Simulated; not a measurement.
## Na3CoN6O12: gradients before and after relaxing the atoms

Start: a structure deposited in the COD, taken as it stands.

Space group R-3:H (No. 148); a = 7.8060, c = 14.8670 Å, γ = 120.00°.

| site | Wyckoff | site symmetry | x | y | z |
| --- | --- | --- | --- | --- | --- |
| Na1 | 6c | 3. | 0.0000 | 0.0000 | 0.2637 |
| Na3 | 3b | -3. | 0.0000 | 0.0000 | 0.5000 |
| Co | 3a | -3. | 0.0000 | 0.0000 | 0.0000 |
| N | 18f | 1 | 0.7811 | 0.2041 | 0.4055 |
| O11 | 18f | 1 | 0.7651 | 0.1883 | 0.4875 |
| O17 | 18f | 1 | 0.8701 | 0.1312 | 0.3668 |

One atom of each set is listed; the run and its k-mesh use a cell of 22 atoms with edges of 6.70, 6.70, 6.70 Å.

All values are calculated (DFT, PBE, plane waves and PAW, scalar-relativistic, collinear spin, 420 eV cutoff, Γ-centred 4×4×4 k-points, Fermi–Dirac smearing 0.02 eV), not measured. Start moments as typed (μB): 4 on each Co, none on the rest. The program fits them to the shells of the files, so those used differ somewhat.

The largest force at the start is 0.73 eV/Å. Relaxing the ions at fixed cell moves them by 0.020 Å at most (atom 13, O) and 0.013 Å rms. End positions:

Na1 (0.0000, 0.0000, 0.2640)
Na3 (0.0000, 0.0000, 0.5000)
Co (0.0000, 0.0000, 0.0000)
N (0.7814, 0.2036, 0.4059)
O11 (0.7665, 0.1900, 0.4885)
O17 (0.8711, 0.1311, 0.3665)

```csv
site,moved (Å),first shell before,first shell after,V_zz before (10²¹ V/m²),η before
Na1,0.006,6 O at 2.32–2.34 Å,6 O at 2.31–2.33 Å,-0.94,0.00
Na3,0.000,12 O at 2.65–2.87 Å,12 O at 2.65–2.87 Å,-0.21,0.00
Co,0.000,6 N at 1.97 Å,6 N at 1.97 Å,-0.55,0.00
N,0.008,"2 O at 1.23–1.24 Å, 1 Co at 1.97 Å","2 O at 1.23–1.25 Å, 1 Co at 1.97 Å",-6.63,0.05
O11,0.020,1 N at 1.23 Å,1 N at 1.23 Å,-19.16,0.64
O17,0.010,1 N at 1.24 Å,1 N at 1.25 Å,-19.28,0.75
```

Q: What are V_zz and η after the relaxation?

A: 

```
site  V_zz after  η after  change of V_zz
 Na1       -0.96     0.00           -0.02
 Na3       -0.24     0.00           -0.03
  Co       -0.50     0.00           +0.05
   N       -6.64     0.03           -0.01
 O11      -19.23     0.66           -0.07
 O17      -19.34     0.76           -0.06
```

The largest change of V_zz is on O11, from -19.16 to -19.23. The whole tensor moves most on O17, by 0.64 along its most changed direction. In per cent, |V_zz| changes by +2 on Na, -8 on Co, 0 on N, 0 on O (all sites that start above 0.5).

With these PAW files V_zz is typically within 2 to 3 % of all-electron values, but misses above 10 % occur on Co. The start moments die out, and the run ends without spin.
Before: At this cell the principal stresses reach 6 GPa in size with PBE, which can matter for small gradients.

Of two timed runs behind this (inputs of 22 atoms), the shorter needed 28 s of wall time and the longer 79 s, on 4 threads of Arm Neoverse V2. Launch command: `dft run input.yaml --threads 4 --pin off --max-ram 8192MiB --backend cpu --events-out ev --progress --plain --runs-dir out`. The hosts were shared, and the program was a development build.
